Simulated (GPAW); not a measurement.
The system is Si2Ni.

```
Ni Si
1.0
     0.00000    2.70300    2.70300
     2.70300    0.00000    2.70300
     2.70300    2.70300    0.00000
Ni Si
1 2
Direct
  0.00000 0.00000 0.00000
  0.75000 0.75000 0.75000
  0.25000 0.25000 0.25000
```

```yaml
Program: GPAW 26.7.0
Task: relaxation of cell and atoms
Functional: LDA
Potentials_or_basis: the program's PAW data sets (release 1.2.1) made for this functional
Cutoff: 600 eV
Basis: pw
k_mesh: 9 × 9 × 9
Occupations: fermi-dirac, width 0.05 eV
Spin: collinear spin, ferromagnetic start
Starting_moments: "[1.0, 0.0, 0.0] μB"
```

At the start: pressure -3.4 GPa; volume 13.17 Å³/atom.

Task: How do energy, volume and symmetry change on relaxing?

Result: Over 3 steps the energy falls by 2.9 meV/atom and the volume is 12.87 Å³/atom (-2.2 %); space group Fm-3m (No. 225, to 0.05 Å); moment 0.00 μB per cell.

Step by step:
| step | energy change (eV) | largest force (eV/Å) | pressure (GPa) | volume (Å³) |
| --- | --- | --- | --- | --- |
| 1 | 0.0000 | 0.0000 | -3.44 | 39.50 |
| 2 | -0.0030 | 0.0000 | -2.84 | 39.34 |
| 3 | -0.0088 | 0.0000 | 0.06 | 38.61 |

Final structure:
```
CELL_PARAMETERS angstrom
0.00000 2.68264 2.68264
2.68264 0.00000 2.68264
2.68264 2.68264 0.00000
ATOMIC_POSITIONS crystal
Ni 0.00000 0.00000 0.00000
Si 0.75000 0.75000 0.75000
Si 0.25000 0.25000 0.25000
```

Caveat: each step starts from the last one's moments, so a moment once lost doesn't come back; the stock nickel data set gives pressures a few GPa off other programs; the real-space grid changes only in steps as the cell moves.

The LDA cell relaxation behind this (3 atoms in its input) took 2.8 min of wall time on one thread of Arm Neoverse V1. The host was shared, so the time is rough.
